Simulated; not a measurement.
Ba3V2O8: a ladder of calculations

Cell of run 1: a computed structure from the Materials Project (it need not be an observed phase).

Space group R-3m:H (No. 166); a = 5.8121, c = 21.4869 Å, γ = 120.00°.

```
site  Wyckoff  site symmetry       x       y       z
 Ba1       6c             3m  0.0000  0.0000  0.2051
 Ba3       3a            -3m  0.0000  0.0000  0.0000
   V       6c             3m  0.0000  0.0000  0.5926
  O6       6c             3m  0.0000  0.0000  0.6720
  O8      18h             .m  0.6774  0.8387  0.5655
```

One atom of each set is listed; the run and its k-mesh use a cell of 13 atoms with edges of 7.91, 7.91, 7.91 Å.

Relaxed positions (PBE, cell held):

Ba1 (0.0000, 0.0000, 0.2057)
Ba3 (0.0000, 0.0000, 0.0000)
V (0.0000, 0.0000, 0.5931)
O6 (0.0000, 0.0000, 0.6726)
O8 (0.6771, 0.8386, 0.5660)

All runs are DFT with the program (plane waves and PAW, scalar-relativistic unless spin–orbit coupling is named, Γ-centred meshes, Fermi–Dirac smearing where given) in this cell.

Run 1: PBE, atoms as given; 420 eV, 4×4×4 k-points, smearing 0.02 eV.
Run 2: PBE, atoms relaxed; 420 eV, 4×4×4 k-points, smearing 0.02 eV.
Run 3: r2SCAN, at the relaxed atoms; 500 eV, 4×4×4 k-points, smearing 0.02 eV.

```csv
run,Ba1 V_zz (η),Ba3 V_zz (η),O6 V_zz (η),O8 V_zz (η)
1,-9.24 (0.00),-19.08 (0.00),0.68 (0.00),-1.78 (0.14)
2,?,?,?,?
3,-9.75 (0.00),-20.2 (0.00),0.82 (0.00),-1.89 (0.38)
```

V_zz in 10²¹ V/m²; 4 of the 5 sets of like atoms are followed.

(1) Estimate the row of run 2.

Results:

(1) Ba1: -9.48 (0.00); Ba3: -19.47 (0.00); O6: 0.66 (0.00); O8: -1.78 (0.16). It lies nearest to run 1, from whose tensors on these sites it differs by 0.39 at most (largest principal value of the difference, on Ba3). Taken one at a time, the functional (r2SCAN with its higher cutoff) moves the tensors on these sites by up to 0.76 (largest principal value of the change, on Ba3), the positions of the atoms (as given or relaxed) by 0.39 (Ba3).

Without spin–orbit coupling (the program notes it for Ba) the gradients can shift by some per cent, and by up to a factor of two, as the program warns. In run 3 the atoms aren't at the calculated equilibrium (largest force 0.38 eV/Å).

Timing: 3 timed runs behind this (inputs of 13 atoms) took 19 to 49 s of wall time each, on one thread of Arm Neoverse V1. Launch command: `dft run input.yaml --threads 1 --pin off --max-ram 2560MiB --backend cpu --events-out ev --progress --plain --runs-dir out`. The hosts were shared with other jobs. The program was a development build.
